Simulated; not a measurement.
**GaAsO4: a single-point run**

The task is a single point on GaAsO4 that gives the gradients at the nuclei.

Computed with an electronic-structure code (DFT, PBE, plane-wave PAW, default files, scalar-relativistic, unless a step's input says otherwise).

### 1 The structure to begin with

The structure is trigonal, space group P3_121 (No. 152). Conventional cell: a = 5.017 Å, b = 5.017 Å, c = 11.401 Å, α = 90.00°, β = 90.00°, γ = 120.00°. Ga (site symmetry 2) has 4 O at 1.82 to 1.83 Å as nearest neighbours. As (site symmetry 2) has 4 O at 1.67 Å as nearest neighbours. O (site symmetry 1) is surrounded by 1 As at 1.67 Å and 1 Ga at 1.82 Å. Around O (site symmetry 1) lie 1 As at 1.67 Å and 1 Ga at 1.83 Å.

Coordinates:

```cif
data_structure
_symmetry_space_group_name_H-M 'P 1'
_symmetry_Int_Tables_number 1
_cell_length_a 5.0170
_cell_length_b 5.0170
_cell_length_c 11.4010
_cell_angle_alpha 90.000
_cell_angle_beta 90.000
_cell_angle_gamma 120.000
_cell_volume 248.52
loop_
_atom_site_label
_atom_site_type_symbol
_atom_site_fract_x
_atom_site_fract_y
_atom_site_fract_z
_atom_site_occupancy
Ga1 Ga 0.45260 0.00000 0.33333 1
Ga2 Ga 0.00000 0.45260 0.66667 1
Ga3 Ga 0.54740 0.54740 0.00000 1
As1 As 0.45160 0.00000 0.83333 1
As2 As 0.00000 0.45160 0.16667 1
As3 As 0.54840 0.54840 0.50000 1
O1 O 0.40100 0.31500 0.38440 1
O2 O 0.68500 0.08600 0.71773 1
O3 O 0.91400 0.59900 0.05107 1
O4 O 0.31500 0.40100 0.61560 1
O5 O 0.08600 0.68500 0.28227 1
O6 O 0.59900 0.91400 0.94893 1
O7 O 0.40000 0.29100 0.87240 1
O8 O 0.70900 0.10900 0.20573 1
O9 O 0.89100 0.60000 0.53907 1
O10 O 0.29100 0.40000 0.12760 1
O11 O 0.10900 0.70900 0.79427 1
O12 O 0.60000 0.89100 0.46093 1
```

### 2 The calculation

input.yaml reads:

```yaml
crystal:
  lattice:
    - [5.017, 0.0, 0.0]
    - [-2.5085, 4.3448494508, 0.0]
    - [0.0, 0.0, 11.401]
  atoms:
    - { symbol: Ga, position: [0.4526, 0.0, 0.3333333333] }
    - { symbol: Ga, position: [0.0, 0.4526, 0.6666666667] }
    - { symbol: Ga, position: [0.5474, 0.5474, 0.0] }
    - { symbol: As, position: [0.4516, 0.0, 0.8333333333] }
    - { symbol: As, position: [0.0, 0.4516, 0.1666666667] }
    - { symbol: As, position: [0.5484, 0.5484, 0.5] }
    - { symbol: O, position: [0.401, 0.315, 0.3844] }
    - { symbol: O, position: [0.685, 0.086, 0.7177333333] }
    - { symbol: O, position: [0.914, 0.599, 0.0510666667] }
    - { symbol: O, position: [0.315, 0.401, 0.6156] }
    - { symbol: O, position: [0.086, 0.685, 0.2822666667] }
    - { symbol: O, position: [0.599, 0.914, 0.9489333333] }
    - { symbol: O, position: [0.4, 0.291, 0.8724] }
    - { symbol: O, position: [0.709, 0.109, 0.2057333333] }
    - { symbol: O, position: [0.891, 0.6, 0.5390666667] }
    - { symbol: O, position: [0.291, 0.4, 0.1276] }
    - { symbol: O, position: [0.109, 0.709, 0.7942666667] }
    - { symbol: O, position: [0.6, 0.891, 0.4609333333] }
kpoints:
  mp_grid: { grid: [5, 5, 2] }
scf:
  occupations: { method: fermi_dirac, width: 0.02 }
  max_iter: 80
hamiltonian:
  xc: pbe
  pseudopotentials: { kind: paw }
output:
  forces: true
  stress: true
  populations: true
  efg:
    quadrupole_moments_barn: { Ga: 0.107, As: 0.311, O: -0.02558 }
    contact_densities: true
basis:
  ecutrho_ratio: 1
```

Run with:

```
$ dft run input.yaml --threads 1 --pin off --max-ram 2560MiB --backend cpu --events-out ev --progress --plain --runs-dir out
```

Q: Will this input give a usable result? If not, why, and what should change?

The run converged and reported no error, with warnings (cutoff below recommended). It gives a pressure of 22 GPa, which is large; a structure far from rest gives such values too, whatever the setting.

Look at the input: basis.ecutrho_ratio is 1. The density cutoff must be at least four times the energy cutoff of the waves.

To check: delete basis.ecutrho_ratio (the default then holds).

Of two timed runs behind this (inputs of 18 atoms), the shorter needed 23 s of wall time and the longer 26 s, on one thread of Intel Xeon Platinum 8375C (Ice Lake). The hosts were shared, and the program was a development build.
